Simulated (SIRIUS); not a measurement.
The system is LiBr.

```
Br Li
1.0
     0.00000    2.75065    2.75065
     2.75065    0.00000    2.75065
     2.75065    2.75065    0.00000
Br Li
1 1
Direct
  0.50000 0.50000 0.50000
  0.00000 0.00000 0.00000
```

| Item | Value |
| --- | --- |
| Program | SIRIUS 7.12.0 |
| Task | single point |
| Functional | PBE |
| Potentials or basis | all-electron FP-LAPW |
| Cutoff | 167 eV |
| Basis | apw+lo standard |
| k mesh | 8 × 8 × 8 |
| Occupations | fermi-dirac, width 0.05 eV |
| Spin | no spin polarisation |

On this cell: largest force zero by symmetry; band gap on the k mesh 4.94 eV, direct.

The same run follows on a disturbed copy (atoms moved at random):

```xyz
2
Lattice="0.0000 2.7506 2.7506 2.7506 0.0000 2.7506 2.7506 2.7506 0.0000" Properties=species:S:1:pos:R:3 pbc="T T T"
Br    2.8055    2.7223    2.7286
Li   -0.0218    0.0482    0.0323
```

What changes?

The energy moves by +1.8 meV/atom; largest force 0.061 eV/Å; band gap on the k mesh 4.93 eV, direct.

Forces in eV/Å, atoms in the order of the input:
```
Br  -0.039  0.039  0.026
Li   0.039 -0.039 -0.027
```

Cost: of two timed runs behind this (PBE single point; inputs of 2 atoms), the shorter took 39 s of wall time and the longer 2.7 min, on one thread of Arm Neoverse V1. The hosts were shared with other jobs, which can slow a run.
